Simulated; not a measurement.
The system is TaTiCN.

```
Ta Ti N C
1.0
     1.54659    0.89292    5.08477
    -1.54659    0.89292    5.08477
     0.00000   -1.78584    5.08477
Ta Ti N C
1 1 1 1
Direct
  0.74694 0.74694 0.74694
  0.25439 0.25439 0.25439
  0.50071 0.50071 0.50071
  0.99796 0.99796 0.99796
```

The cell comes from a database or a generator and needn't be the stable form of this composition.

| Property | Result |
| --- | --- |
| Program | unnamed code |
| Task | single point |
| Functional | PBEsol |
| Potentials or basis | all-electron LAPW, scalar-relativistic |
| Cutoff | 350 eV (chosen from the basis error) |
| Basis error allowed | 0.001 eV/atom |
| k mesh | 10 × 10 × 10 |
| Occupations | fermi-dirac, width 0.05 eV |
| Spin | no spin polarisation |

On this cell: pressure -8.9 GPa; largest force 0.108 eV/Å; band gap on the k mesh none (metal or under the smearing width).

The same run follows on a disturbed copy (atoms moved at random, drawn with an rms of 0.05 Å):

```
CELL_PARAMETERS angstrom
1.54659 0.89292 5.08477
-1.54659 0.89292 5.08477
0.00000 -1.78584 5.08477
ATOMIC_POSITIONS crystal
Ta 0.75435 0.75803 0.73601
Ti 0.25064 0.27332 0.24093
N 0.50392 0.50653 0.48898
C 0.00794 0.99289 0.98998
```

Task: What changes?

Result: The energy (extrapolated to zero smearing) moves by +10.5 meV/atom; pressure -8.8 GPa; largest force 0.943 eV/Å; band gap on the k mesh none (metal or under the smearing width).

Forces in eV/Å, atoms in the order of the input:
```
Ta   0.243 -0.147 -0.855
Ti   0.462 -0.167 -0.102
N   -0.025  0.027  0.369
C   -0.679  0.288  0.588
```

Stress tensor (GPa, compression positive):
```
-8.63 -0.17 -0.69
-0.17 -8.74  0.17
-0.69  0.17 -9.11
```

Timing: of two timed runs behind this (PBEsol single point; inputs of 4 atoms), the shorter took 1.9 min of wall time and the longer 8.1 min, on 2 threads of Arm Neoverse V2. Launch command: `dft run input.yaml --threads 2 --pin off --max-ram 8192MiB --backend cpu --events-out ev --progress --plain --runs-dir out`. The hosts were shared, and the program was a development build.
